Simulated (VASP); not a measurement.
From an unnamed-code input to VASP: LiHF2 (strained database structure)

Unnamed-code input

```yaml
crystal:
  lattice:
    - [1.467701147, 0.8201768296, 4.3644586948]
    - [-1.467701147, 0.8201768296, 4.3644586948]
    - [0.0, -1.6403536593, 4.3644586948]
  atoms:
    - { symbol: Li, position: [0.0, 0.0, 0.0] }
    - { symbol: H, position: [0.5, 0.5, 0.5] }
    - { symbol: F, position: [0.4147584914, 0.4147584914, 0.4111795869] }
    - { symbol: F, position: [0.5852415086, 0.5852415086, 0.5888204131] }
kpoints:
  mp_grid: { grid: [10, 10, 10] }
  band_path:
    path:
      - [0.0, 0.0, 0.0]
      - [0.5, 0.5, 0.5]
      - [0.8082027842, 0.1917972158, 0.5]
      - [0.5, -0.1917972158, 0.1917972158]
      - [0.5, 0.0, 0.0]
      - [0.3458986079, -0.3458986079, 0.0]
      - [0.6541013921, 0.0, 0.3458986079]
      - [0.5, 0.0, 0.5]
    npoints: 1
hamiltonian:
  xc: pbe
scf:
  occupations: { method: fermi_dirac, width: 0.02 }
  n_extra_bands: 5
output:
  forces: true
  stress: true
  eigenvalues: true
```

Problem. Which VASP files do the same job?

Solution. 

INCAR

```
ENCUT = 520
LREAL = .FALSE.
EDIFF = 1E-7
SIGMA = 0.02
LELF = .TRUE.
IBRION = -1
ISIF = 2
LWAVE = .FALSE.
NSW = 0
LASPH = .TRUE.
LCHARG = .TRUE.
NELM = 120
PREC = Accurate
NBANDS = 17
GGA = PE
ISMEAR = -1
```

KPOINTS

```
KPOINTS created by Atomic Simulation Environment
0
Gamma
10 10 10
0 0 0
```

KPOINTS_OPT

```
special points
8
Reciprocal
0.0000000000 0.0000000000 0.0000000000 1
0.5000000000 0.5000000000 0.5000000000 1
0.8082027842 0.1917972158 0.5000000000 1
0.5000000000 -0.1917972158 0.1917972158 1
0.5000000000 0.0000000000 0.0000000000 1
0.3458986079 -0.3458986079 0.0000000000 1
0.6541013921 0.0000000000 0.3458986079 1
0.5000000000 0.0000000000 0.5000000000 1
```

POSCAR

```
Li H  F
 1.0000000000000000
     1.4677011470000001    0.8201768296000000    4.3644586947999997
    -1.4677011470000001    0.8201768296000000    4.3644586947999997
     0.0000000000000000   -1.6403536593000001    4.3644586947999997
 Li  H   F
   1   1   2
Cartesian
  0.0000000000000000 -0.0000000000000000  0.0000000000000000
  0.0000000000000000 -0.0000000000500002  6.5466880422000004
  0.0000000000000000  0.0058706691009815  5.4149689314610763
  0.0000000000000000 -0.0058706692009816  7.6784071529389255
```

VASP ran with the recommended PBE PAW datasets (18 valence electrons in the cell). Other inputs would serve too.

|  | unnamed code | VASP |
| --- | --- | --- |
| gap between bands v and c | 8.57 eV | 8.54 eV |
| least direct gap | 8.77 eV | 8.74 eV |
| pressure | 6.8 GPa | 6.5 GPa |
| largest force | 0.10 eV/Å | 0.17 eV/Å |

Each program uses its own PAW datasets. VASP's cell holds 18 valence electrons and the unnamed code's 18. The unnamed code's stress includes a Pulay correction; VASP's doesn't.

Cost: the PBE single point behind this (4 atoms in its input) took 3.5 min on one MPI rank of Intel Xeon Platinum 8488C. Launch command: `mpirun -np 1 vasp_std`. The host was shared with other jobs, which can slow a run.
